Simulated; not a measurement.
# Ge on an As site in InGaAs2

The calculation used DFT PBE, scalar-relativistic, plane waves, PAW. Run with 420 eV cutoff, 3×3×3 k-mesh, Gaussian smearing of 0.10 eV, no spin polarisation.

Host crystal, relaxed:

```xyz
4
Lattice="4.2091 0.0000 0.0000 0.0000 4.2091 0.0000 0.0000 0.0000 5.9997" Properties=species:S:1:pos:R:3 pbc="T T T"
In    0.0000    0.0000    2.9999
Ga    2.1045    2.1045    0.0000
As    2.1045    0.0000    4.6154
As    0.0000    2.1045    1.3843
```

Supercell of 32 atoms, rows in host cell vectors: 0 2 -1; -2 0 1; 2 0 1. Atoms relax at the host's cell, keeping the symmetry that the supercell leaves at the site. The cell is small, so energies carry finite-size errors of tenths of an eV. The host is a metal. Atoms are taken from and returned to the elements' standard states.

A cell with an odd number of electrons and no spin polarisation is a metal by construction and may be lower with spin.

Defect: Ge on an As site set at (0.500, 0.000, 0.769) of the host cell. Before relaxation its nearest neighbours are 2 Ga at 2.52 Å, 2 In at 2.65 Å.

```tsv
charge	E_f at the valence band top (eV)	moment (μB)	largest move (Å)	atoms near the site
0	1.08	0.00	0.05	2 Ga at 2.48 Å, 2 In at 2.62 Å
```

Time and hardware: 6 of the runs behind this needed 1.4 s to 3.1 min of wall time each (median 29 s), on 1 to 4 threads of Intel Xeon 6975P-C (Granite Rapids) or Intel Xeon Platinum 8259CL (Skylake/Cascade Lake), where recorded. Some machines were shared, so the times are rough. The program was a development build.
